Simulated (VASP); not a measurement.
# SiO₂, relaxation of the atoms: which settings are enough?

SiO₂, P1 (no. 1), 9 atoms in the cell. PBE; PAW potentials Si, O (PBE set). VASP 6.6.1.

Wanted: energy within 0.5 meV/atom; shortest distances from each atom, periodic images included within 0.002 Å.

What the run is for: geometry; Accuracy asked: tight.

POSCAR:
```
SiO2
1.0
    5.0605222284      0.0000000000      0.0000000000
   -2.5302611142      4.3825408062      0.0000000000
    0.0000000000      0.0000000000      5.5413533100
Si O
3 6
Direct
    0.5023910000      0.0048340000     -0.0048940000
    0.5067950000      0.4988700000      0.6634620000
    0.0033870000      0.5027940000      0.3315140000
    0.2055990000      0.7933600000      0.1632890000
    0.2024970000      0.4136510000      0.5008010000
    0.4212180000      0.2125710000      0.8389970000
    0.7922910000      0.2080170000      0.1713040000
    0.7813500000      0.5749300000      0.4977550000
    0.5833550000      0.7923220000      0.8406190000
```

The series start from Plane-wave cutoff (eV): 520; k-point mesh: 3 × 3 × 3; Ionic threshold (EDIFFG): -0.01; Electronic threshold (eV): 1e-6; Precision mode (PREC): Accurate; Projection operators (LREAL): Auto, ROPT -0.00025; Relaxation algorithm: IBRION=2; Electronic steps between moves: NELMIN=4 ALGO=Normal. Each series keeps the choices made before it, and each single choice may use up half of a tolerance.

## Plane-wave cutoff (eV)

| Plane-wave cutoff (eV) | Energy less reference (meV/atom) | Shortest distances from each atom, periodic images included, largest deviation (Å) | Time (s) |
|---|---|---|---|
| 360 | -26.49 | 0.0008 | 76 |
| 400 | -11.24 | 0.0005 | 103 |
| 460 | 1.80 | 0.0005 | 123 |
| 520 | 4.03 | 0.0006 | 209 |
| 640 (reference) | 0.00 | 0.0000 | 232 |

Chosen: 640; the next looser run is off by more than half of the tolerance, so convergence isn't shown beyond this value.

## k-point mesh

| k-point mesh | Energy less reference (meV/atom) | Shortest distances from each atom, periodic images included, largest deviation (Å) | Time (s) |
|---|---|---|---|
| 2 × 2 × 2 | 0.49 | 0.0010 | 161 |
| 3 × 3 × 2 | 0.00 | 0.0003 | 243 |
| 3 × 3 × 3 | -0.03 | 0.0000 | 232 |
| 4 × 4 × 3 | 0.03 | 0.0004 | 302 |
| 5 × 5 × 4 (reference) | 0.00 | 0.0000 | 523 |

Chosen: 3 × 3 × 2, the loosest value from which every tighter one stays within half of the tolerance.

## Ionic threshold (EDIFFG)

| Ionic threshold (EDIFFG) | Energy less reference (meV/atom) | Shortest distances from each atom, periodic images included, largest deviation (Å) | Time (s) |
|---|---|---|---|
| -0.1 | 0.10 | 0.0084 | 121 |
| -0.05 | 0.07 | 0.0055 | 133 |
| -0.02 | 0.01 | 0.0018 | 175 |
| -0.01 | 0.00 | 0.0000 | 243 |
| -0.005 (reference) | 0.00 | 0.0000 | 242 |
| -0.002 | no result | no result | 985 |

Chosen: -0.01, the loosest value from which every tighter one stays within half of the tolerance (runs without a result left aside).

## Electronic threshold (eV)

| Electronic threshold (eV) | Energy less reference (meV/atom) | Shortest distances from each atom, periodic images included, largest deviation (Å) | Time (s) |
|---|---|---|---|
| 0.0001 | 0.00 | 0.0002 | 185 |
| 1e-5 | 0.00 | 0.0008 | 191 |
| 1e-6 | 0.00 | 0.0004 | 243 |
| 1e-7 (reference) | 0.00 | 0.0000 | 232 |

Chosen: 0.0001.

## Precision mode (PREC)

| Precision mode (PREC) | Energy less reference (meV/atom) | Shortest distances from each atom, periodic images included, largest deviation (Å) | Time (s) |
|---|---|---|---|
| Normal | -0.09 | 0.0008 | 66 |
| Accurate (reference) | 0.00 | 0.0000 | 185 |

Chosen: Normal.

## Projection operators (LREAL)

| Projection operators (LREAL) | Energy less reference (meV/atom) | Shortest distances from each atom, periodic images included, largest deviation (Å) | Time (s) |
|---|---|---|---|
| Auto, ROPT -0.005 | no result | no result | 236 |
| Auto, ROPT -0.002 | -0.55 | 0.0067 | 118 |
| Auto, ROPT -0.001 | no result | no result | 238 |
| Auto, ROPT -0.0005 | -0.14 | 0.0006 | 59 |
| Auto, ROPT -0.00025 | -0.22 | 0.0004 | 66 |
| Auto, ROPT -0.0001 | -0.26 | 0.0003 | 60 |
| False (reference) | 0.00 | 0.0000 | 54 |

Chosen: False; the one before it in the list is off by more than half of the tolerance.

## Relaxation algorithm

| Relaxation algorithm | Energy less reference (meV/atom) | Shortest distances from each atom, periodic images included, largest deviation (Å) | Time (s) |
|---|---|---|---|
| IBRION=2 | 0.00 | 0.0000 | 54 |
| IBRION=2 POTIM=0.2 | 0.00 | 0.0012 | 59 |
| IBRION=2 POTIM=0.8 | 0.00 | 0.0003 | 58 |
| IBRION=1 | 0.00 | 0.0015 | 58 |
| IBRION=1 POTIM=0.2 | 0.00 | 0.0011 | 31 |
| IBRION=1 POTIM=0.3 NFREE=10 | 0.00 | 0.0013 | 29 |
| IBRION=3 POTIM=0.2 SMASS=0.4 | -0.05 | 0.0011 | 91 |
| IBRION=3 POTIM=0.3 | crashed | crashed | 31 |

Chosen: IBRION=2; no other choice that stays within half of the tolerance saves 30 % of the time.

VASP's message at the runs that stop: internal error in: us.F  at line: 1398 internal ERROR SETYLM_AUG: -18 50 3118 46 -19 49 49 If you are not a developer, you should not encounter this problem. Please submit a bug report.

## Electronic steps between moves

| Electronic steps between moves | Energy less reference (meV/atom) | Shortest distances from each atom, periodic images included, largest deviation (Å) | Time (s) |
|---|---|---|---|
| NELMIN=4 ALGO=Normal | 0.00 | 0.0000 | 54 |
| ALGO=Normal | 0.00 | 0.0011 | 49 |
| NELMIN=4 MAXMIX=40 ALGO=Normal | 0.00 | 0.0003 | 58 |
| NELMIN=4 ALGO=Fast | 0.00 | 0.0009 | 70 |
| NELMIN=4 MAXMIX=40 ALGO=Fast | 0.00 | 0.0010 | 67 |

Chosen: NELMIN=4 ALGO=Normal.

## All choices together

| Input | Energy less reference (meV/atom) | Shortest distances from each atom, periodic images included, largest deviation (Å) | Time (s) |
|---|---|---|---|
| the program's defaults (naive) | -10.20 | 0.0089 | 22 |
| chosen settings | -0.02 | 0.0004 | 54 |
| reference settings throughout | 0.00 | 0.0000 | 406 |

The chosen settings stay within the tolerance of the reference run, but the reference itself isn't shown to be converged in: Plane-wave cutoff (eV).

## The input

INCAR:
```
SYSTEM = SiO2
GGA      = PE             ! functional
ISMEAR   = 0              ! smearing method
SIGMA    = 0.03           ! smearing width, eV
LWAVE    = .False.        ! write WAVECAR
LCHARG   = .False.        ! write CHGCAR
ISIF     = 2              ! what is computed and relaxed
NSW      = 120            ! ionic steps
PREC     = Normal         ! precision mode
LASPH    = .True.         ! aspherical terms in the spheres
LREAL    = .False.        ! projectors in reciprocal space
ALGO     = Normal         ! electronic algorithm
EDIFF    = 1E-4           ! SCF threshold, eV
NELM     = 120            ! most SCF steps
GGA_COMPAT= .False.      
IBRION   = 2              ! ionic algorithm
EDIFFG   = -0.01          ! ionic threshold
NELMIN   = 4            
ENCUT    = 640            ! plane-wave cutoff, eV
EFERMI   = MIDGAP       
KPAR     = 8             
```

KPOINTS:
```
Automatic mesh
0
Gamma
  3 3 2
  0 0 0
```

Commands:
```
cat potpaw_PBE.64/Si/POTCAR potpaw_PBE.64/O/POTCAR > POTCAR
mpirun -np 8 vasp_std > vasp.out
```

The chosen input took VASP 6.6.1 54 s on 8 cores (Intel Xeon Platinum 8488C (Sapphire Rapids)), a shared host.

## An input that fails: force threshold below the noise of the forces

It ends without the result that was asked for.

Changes against the starting input:
```
- NSW = 120
- PREC = Accurate
- EDIFF = 1e-06
- NELM = 120
- EDIFFG = -0.01
- NELMIN = 4
+ NSW = 30
+ PREC = Low
+ EDIFF = 0.001
+ NELM = 87
+ EDIFFG = -0.0001
```
